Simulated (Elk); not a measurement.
Doping Al2Ru through the nuclear charge of Al

In a virtual crystal each site holds one averaged atom with a fractional nuclear charge, a model of a random alloy or of doping without local disorder.

The cell is held:

```
cell (Å)
  -1.5604 1.5604 4.2218
  1.5604 -1.5604 4.2218
  1.5604 1.5604 -4.2218
atom  nuclear charge  fractional position
  1  13.00  0.6592 0.6592 0.0000
  2  13.00  0.3408 0.3408 0.0000
  3  44.00  0.0000 0.0000 0.0000
```

The cell is Materials Project entry mp-1009834, used as a structure alone.

All numbers are PBE results (scalar-relativistic) from Elk 11.2.3 (with local patches), with a Γ-centred 14×14×14 k mesh, Fermi–Dirac smearing of 0.054 eV, R·Kmax = 7.5, lmax = 8, sphere radii Al 2.12, Ru 2.51 bohr, no spin polarisation. Methods: all-electron APW+lo with Dirac cores.

Elk's basis wasn't converged run by run.

Atoms 1, 2 change charge, and the electrons follow. A fractional atom takes the basis of the next heavier element. The Ru 3d5/2 level counts as depth below the Fermi level (valence top where gapped). N(EF) comes from the interpolated density of states, gaps from the mesh and a band path.

```tsv
charges	gap (eV)	N(EF), interpolated DOS (states/eV/atom)	sphere electrons − Z, atom 1	interstitial electrons	Ru 3d5/2 (eV)
13.00 (Al)	0.00	0.12	-1.801	4.710	267.67
13.05 (Al–Si)	0.00	0.25	?	4.736	267.82
13.49 (Al–Si)	0.00	0.59	-1.938	4.961	268.00
host + 0.98 e on a uniform background	0.00	0.48	-1.671	5.113	267.70
```

Question: Fill in "sphere electrons − Z, atom 1" for the row "13.05 (Al–Si)".

Answer: -1.816.

Question: One more run of the series gave gap (eV) = 0.00, N(EF), interpolated DOS (states/eV/atom) = 0.56, sphere electrons − Z, atom 1 = -1.919, interstitial electrons = 4.924, Ru 3d5/2 (eV) = 268.00. Which charges did it have?

Answer: 13.40 (Al–Si). Neighbours weren't tried against these numbers.

Question: Test the rigid-band picture on the row 13.05 (Al–Si).

Answer: It adds 0.10 electrons a cell. With a mean N(EF) of 0.56 states/eV a cell, rigid bands would move the Fermi level by +0.18 eV. The Ru 3d5/2 level deepens by +0.15 eV. The two needn't agree, since the added charge also shifts the potential at the watched atom.

Cost: 5 timed runs behind this (inputs of 3 atoms) took 60 to 72 s of wall time each (median 61 s), on one thread of Intel Xeon 6975P-C (Granite Rapids). Launch command: `OMP_NUM_THREADS=1 elk`. The machines were shared with other jobs, which can slow a run.
